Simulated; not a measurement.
N — field gradients at the nuclei

The cell is a Materials Project structure (computed, not necessarily an observed phase).

Space group R-3c:H (No. 167); a = 9.8617, c = 13.2075 Å, γ = 120.00°.

| site | Wyckoff | site symmetry | x | y | z |
| --- | --- | --- | --- | --- | --- |
| N1 | 36f | 1 | 0.1180 | 0.7198 | 0.4406 |
| N4 | 12c | 3. | 0.0000 | 0.0000 | 0.9581 |

One atom of each set is listed; the run and its k-mesh use a cell of 16 atoms with edges of 7.20, 7.20, 7.20 Å.

The numbers come from a DFT calculation (PBE, plane waves and PAW, scalar-relativistic, 420 eV cutoff, Γ-centred 5×5×5 k-points, Fermi–Dirac smearing 0.05 eV).

Conventions: |V_zz| ≥ |V_yy| ≥ |V_xx|, η = (V_xx − V_yy)/V_zz, C_Q = eQV_zz/h.

N-14: I = 1, Q = 20.44 mb. Q values from Pyykkö, Mol. Phys. 116, 1328 (2018).

```tsv
site	atoms	first shell	V_zz (10²¹ V/m²)	η	C_Q (MHz)
N1	12	1 N at 1.11 Å	-10.87	0.00	-5.37
N4	4	1 N at 1.11 Å	-10.84	0.00	-5.36
```

An axis of threefold or higher order runs through N4, so V_zz lies along it and η is zero. The structure holds N–N bonds (1.11 Å). At N1 V_zz points along its bond to N (within 1°).

The largest force is 0.6 eV/Å, so the atoms aren't at the calculated equilibrium and relaxing them would move these values.

Run time: the run behind this (16 atoms in its input) took 30 s on one thread of Arm Neoverse V1. Command: `dft run input.yaml --threads 1 --pin off --max-ram 2560MiB --backend cpu --events-out ev --progress --plain --runs-dir out`. The host was shared, and the program was a development build.
